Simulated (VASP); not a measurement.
# SiO₂, self-consistent run: which settings are enough?

SiO₂, P1 (no. 1), 36 atoms in the cell. PBE; PAW potentials Si, O (PBE set). VASP 6.6.1.

Wanted: energy within 0.5 meV/atom; forces within 0.003 eV/Å.

What the run is for: forces in a large cell; Accuracy asked: tight; Cell repeated: 2 × 2 × 1.

POSCAR:
```
SiO2
1.0
   10.1221775174      0.0000000000      0.0000000000
   -5.0610887586      8.7660628716      0.0000000000
    0.0000000000      0.0000000000      5.5405014100
Si O
12 24
Direct
    0.2550060000      0.0069410000     -0.0085130000
    0.2527140000      0.5051010000     -0.0129040000
    0.7477480000      0.0011460000     -0.0027980000
    0.7509690000      0.5013040000     -0.0072500000
    0.2536030000      0.2557010000      0.3296510000
    0.2513280000      0.7557350000      0.3304550000
    0.7526640000      0.2459010000      0.3382540000
    0.7547370000      0.7528730000      0.3297400000
   -0.0005090000      0.2501400000      0.6571500000
    0.0028000000      0.7514090000      0.6595800000
    0.5062610000      0.2487630000      0.6583160000
    0.5021270000      0.7534750000      0.6721810000
    0.2059640000      0.1051220000      0.1633370000
    0.2055520000      0.6058170000      0.1652770000
    0.7120080000      0.1041840000      0.1652950000
[... 8 lines left out ...]
    0.6034640000      0.7078130000      0.4921120000
    0.2853350000      0.3945510000      0.1659470000
    0.2928280000      0.8998600000      0.1658170000
    0.7902390000      0.3909320000      0.1620810000
    0.7905370000      0.8923240000      0.1720520000
    0.1051150000      0.3931490000      0.8343590000
    0.1014840000      0.8919830000      0.8272030000
    0.6027680000      0.3980000000      0.8363970000
    0.6089300000      0.8973820000      0.8303840000
    0.4001600000      0.2937500000      0.4964420000
    0.3935930000      0.7946630000      0.5009790000
    0.8996760000      0.2947180000      0.5012710000
    0.8931420000      0.7927800000      0.4897880000
```

The series start from Plane-wave cutoff (eV): 460; Projection operators (LREAL): Auto, ROPT -0.00025; Electronic threshold (eV): 1e-5; Parallel layout: defaults; Program: vasp_std; Electronic algorithm: ALGO=Normal; Data layout and linear algebra: defaults. Each series keeps the choices made before it, and each single choice may use up half of a tolerance.

## Plane-wave cutoff (eV)

| Plane-wave cutoff (eV) | Energy less reference (meV/atom) | Forces, largest deviation (eV/Å) | SCF iterations | Time (s) |
|---|---|---|---|---|
| 360 | -29.00 | 0.0263 | 14 | 32 |
| 400 | -12.25 | 0.0074 | 14 | 30 |
| 460 | 1.52 | 0.0071 | 14 | 42 |
| 520 | 3.96 | 0.0098 | 14 | 26 |
| 640 (reference) | 0.00 | 0.0000 | 14 | 30 |

Chosen: 640; the next looser run is off by more than half of the tolerance, so convergence isn't shown beyond this value.

## Projection operators (LREAL)

| Projection operators (LREAL) | Energy less reference (meV/atom) | Forces, largest deviation (eV/Å) | SCF iterations | Time (s) |
|---|---|---|---|---|
| Auto, ROPT -0.005 | -6.36 | 0.1679 | 14 | 27 |
| Auto, ROPT -0.002 | -0.34 | 0.0727 | 14 | 26 |
| Auto, ROPT -0.001 | -0.13 | 0.0716 | 14 | 23 |
| Auto, ROPT -0.0005 | -0.16 | 0.0215 | 14 | 24 |
| Auto, ROPT -0.00025 | -0.15 | 0.0080 | 14 | 30 |
| Auto, ROPT -0.0001 | -0.21 | 0.0032 | 14 | 28 |
| False (reference) | 0.00 | 0.0000 | 14 | 22 |

Chosen: False; the one before it in the list is off by more than half of the tolerance.

## Electronic threshold (eV)

| Electronic threshold (eV) | Energy less reference (meV/atom) | Forces, largest deviation (eV/Å) | SCF iterations | Time (s) |
|---|---|---|---|---|
| 0.001 | 0.00 | 0.0145 | 12 | 17 |
| 0.0001 | 0.00 | 0.0091 | 13 | 18 |
| 1e-5 | 0.00 | 0.0046 | 14 | 22 |
| 1e-6 | 0.00 | 0.0011 | 16 | 22 |
| 1e-7 (reference) | 0.00 | 0.0000 | 18 | 25 |

Chosen: 1e-6, the loosest value from which every tighter one stays within half of the tolerance.

## Parallel layout

| Parallel layout | Energy less reference (meV/atom) | Forces, largest deviation (eV/Å) | SCF iterations | Time (s) |
|---|---|---|---|---|
| defaults | 0.00 | 0.0000 | 16 | 22 |
| NCORE=2 | 0.00 | 0.0003 | 16 | 20 |
| NCORE=4 | 0.00 | 0.0003 | 16 | 19 |
| NCORE=8 | 0.00 | 0.0001 | 16 | 18 |
| NPAR=2 | 0.00 | 0.0003 | 16 | 18 |

Chosen: NCORE=8; it saves 4.6 s of 22, so defaults would do nearly as well.

## Program

| Program | Energy less reference (meV/atom) | Forces, largest deviation (eV/Å) | SCF iterations | Time (s) |
|---|---|---|---|---|
| vasp_std | 0.00 | 0.0000 | 16 | 18 |
| vasp_gam | 0.00 | 0.0001 | 16 | 13 |

Chosen: vasp_gam; it saves 4.3 s of 18, so vasp_std would do nearly as well.

## Electronic algorithm

| Electronic algorithm | Energy less reference (meV/atom) | Forces, largest deviation (eV/Å) | SCF iterations | Time (s) |
|---|---|---|---|---|
| ALGO=Normal | 0.00 | 0.0000 | 16 | 13 |
| ALGO=Fast | 0.00 | 0.0016 | 19 | 16 |
| ALGO=VeryFast | 0.00 | 0.0018 | 23 | 15 |
| ALGO=All ISEARCH=1 | 0.00 | 0.0012 | 19 | 16 |

Chosen: ALGO=Normal; no other choice that stays within half of the tolerance saves 30 % of the time.

## Data layout and linear algebra

| Data layout and linear algebra | Energy less reference (meV/atom) | Forces, largest deviation (eV/Å) | SCF iterations | Time (s) |
|---|---|---|---|---|
| defaults | 0.00 | 0.0000 | 16 | 13 |
| LPLANE=False | 0.00 | 0.0000 | 16 | 16 |
| LSCALAPACK=False | 0.00 | 0.0000 | 16 | 13 |
| LSCALU=True | 0.00 | 0.0000 | 16 | 14 |

Chosen: defaults.

## All choices together

| Input | Energy less reference (meV/atom) | Forces, largest deviation (eV/Å) | Time (s) |
|---|---|---|---|
| the program's defaults (naive) | -12.23 | 0.0736 | 14 |
| chosen settings | 0.00 | 0.0012 | 13 |
| reference settings throughout | 0.00 | 0.0000 | 25 |

The chosen settings stay within the tolerance of the reference run, but the reference itself isn't shown to be converged in: Plane-wave cutoff (eV).

## The input

INCAR:
```
  ALGO = Normal
  EDIFF = 1E-6
  EFERMI = MIDGAP
  ENCUT = 640
  GGA = PE
  GGA_COMPAT = F
  ISIF = 2
  ISMEAR = 0
  ISYM = 0
  LASPH = T
  LCHARG = F
  LREAL = F
  LWAVE = F
  NCORE = 8
  NELM = 120
  PREC = Accurate
  SIGMA = 0.03
```

KPOINTS:
```
k-points
0
Gamma
  1 1 1
```

Commands:
```
cat potpaw_PBE.64/Si/POTCAR potpaw_PBE.64/O/POTCAR > POTCAR
mpirun -np 8 vasp_gam > vasp.out
```

Limits: Only the k mesh 1 × 1 × 1 was run, so its error is untested.

The chosen input took VASP 6.6.1 13 s on 8 cores (AMD EPYC 7R13 (Zen 3)), a shared host.

## An input that fails: Gamma-only program on a mesh of k points

VASP's message: You are using the Gamma-point-only version with more than one k-point or some other non-Gamma k-point.

k mesh: 1 × 1 × 1 becomes 2 × 2 × 2.

Changes against the starting input:
```
- NELM = 120
+ NELM = 84
- vasp_std
+ vasp_gam
(KPOINTS)
-k-points
+Automatic mesh
-  1 1 1
+  2 2 2
+  0 0 0
```
